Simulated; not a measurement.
Input of a run:

input.yaml

```yaml
crystal:
  lattice:
    - [2.34465, -1.7134, 0.0]
    - [2.34465, 1.7134, 0.0]
    - [-0.8605543552, 0.0, 5.0594363927]
  atoms:
    - { symbol: Cu, position: [0.505702, -0.009996, 0.495236] }
    - { symbol: Cu, position: [0.011543, 0.501015, -0.002723] }
    - { symbol: O, position: [0.400118, 0.577525, 0.760988] }
    - { symbol: O, position: [0.576347, 0.414077, 0.25814] }
kpoints:
  mp_grid: { grid: [10, 10, 5] }
scf:
  occupations: { method: fermi_dirac, width: 0.05 }
hamiltonian:
  xc: pbe
  pseudopotentials: { kind: all_electron, lapw: { basis_error: 0.001 } }
output:
  forces: true
  stress: true
  eigenvalues: true
  populations: true
```

Potentials or basis: all-electron LAPW, scalar-relativistic.

Run with:

```sh
$ dft run input.yaml --threads 2 --pin off --max-ram 6144MiB --backend cpu --events-out ev --progress --plain --runs-dir out
```

(1) Estimate the pressure.

(2) Estimate the largest force.

Results:

(1) 6.5 GPa.

(2) 1.579 eV/Å.

Caveat: the run has no spin polarisation; semilocal functionals often make such compounds metallic where correlation or magnetic order opens a gap, which also shifts bond lengths.

Time and hardware: a run of the PBE single point behind this (4 atoms in its input) took 3.2 min (wall time) on 2 threads of Arm Neoverse V2, with a peak memory of 1.3 GiB. The host was shared with other jobs. The program was a development build.
